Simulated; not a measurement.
**Te2Mo: Ti on a Mo site**

Theory: DFT PBE, scalar-relativistic, plane waves, PAW. Run with 420 eV cutoff, 2×2×2 k-mesh, Gaussian smearing of 0.01 eV, collinear spin.

Host crystal, relaxed:

```yaml
crystal:
  lattice:
    - [3.55666, 0.00000, 0.00000]
    - [-1.77833, 3.08016, 0.00000]
    - [0.00000, 0.00000, 15.33161]
  atoms:
    - { symbol: Te, position: [0.33333, 0.66667, 0.63207] }
    - { symbol: Te, position: [0.66667, 0.33333, 0.13207] }
    - { symbol: Te, position: [0.66667, 0.33333, 0.36793] }
    - { symbol: Te, position: [0.33333, 0.66667, 0.86793] }
    - { symbol: Mo, position: [0.33333, 0.66667, 0.25000] }
    - { symbol: Mo, position: [0.66667, 0.33333, 0.75000] }
```

Supercell of 24 atoms, rows in host cell vectors: -2 0 0; 0 -2 0; 0 0 1. Atoms relax at the host's cell from a start displaced at random by 0.05 Å near the defect, so other minima may exist. The cell is small, so energies carry finite-size errors of tenths of an eV. The host's Kohn–Sham gap is 0.97 eV.

Spin-orbit coupling is left out, which matters for the bands and energies of heavy elements. Starting moments were lost in some runs.

Defect: Ti on a Mo site at (0.333, 0.667, 0.250) of the host cell, charge +1.

(1) Give the relaxed supercell.

Answers

(1)
```xyz
24
Lattice="-7.1133 0.0000 0.0000 3.5567 -6.1603 0.0000 0.0000 0.0000 15.3316" Properties=species:S:1:pos:R:3 pbc="T T T"
Te   -1.7753   -1.0216    9.6477
Te    0.0032   -4.0988    9.7091
Te   -5.3320   -1.0210    9.6457
Te   -3.5538   -4.0988    9.7091
Te   -0.0008   -2.0439    1.9504
Te    1.7817   -5.1280    1.9392
Te   -3.5498   -2.0434    1.9502
Te   -1.7752   -5.1240    2.1525
Te   -0.0012   -2.0437    5.7154
Te    1.7818   -5.1282    5.7263
Te   -3.5497   -2.0434    5.7155
Te   -1.7752   -5.1238    5.5141
Te   -1.7753   -1.0216   13.3409
Te    0.0031   -4.0988   13.2795
Te   -5.3320   -1.0210   13.3428
Te   -3.5538   -4.0988   13.2795
Ti   -1.7751   -1.0207    3.8320
Mo    0.1507   -4.0235    3.8332
Mo   -5.3321   -1.1748    3.8334
Mo   -3.7005   -4.0229    3.8332
Mo    0.0033   -1.9896   11.4942
Mo    1.7814   -5.1812   11.4943
Mo   -3.5540   -1.9896   11.4943
Mo   -1.7754   -5.1826   11.4942
```
Around the defect: 4 Te at 2.78 Å, 2 Te at 2.79 Å. The run ended with a moment of 0.00 μB, which may not be the ground spin state.

Wall time of the runs with 24 atoms in the input, where recorded: PBE single point, 11 s on 4 threads of Intel Xeon Platinum 8259CL (Skylake/Cascade Lake); PBE relaxation (3 runs), 2.5 to 6.8 min each on 4 threads of AMD EPYC 9R45 (Zen 5). Launch command: `dft run input.yaml --threads 4 --pin off --max-ram 10240MiB --backend cpu --events-out ev --progress --plain --runs-dir out`. The times give a sense of scale, and aren't a controlled comparison. The machines were shared, so the times are rough. The program was a development build.
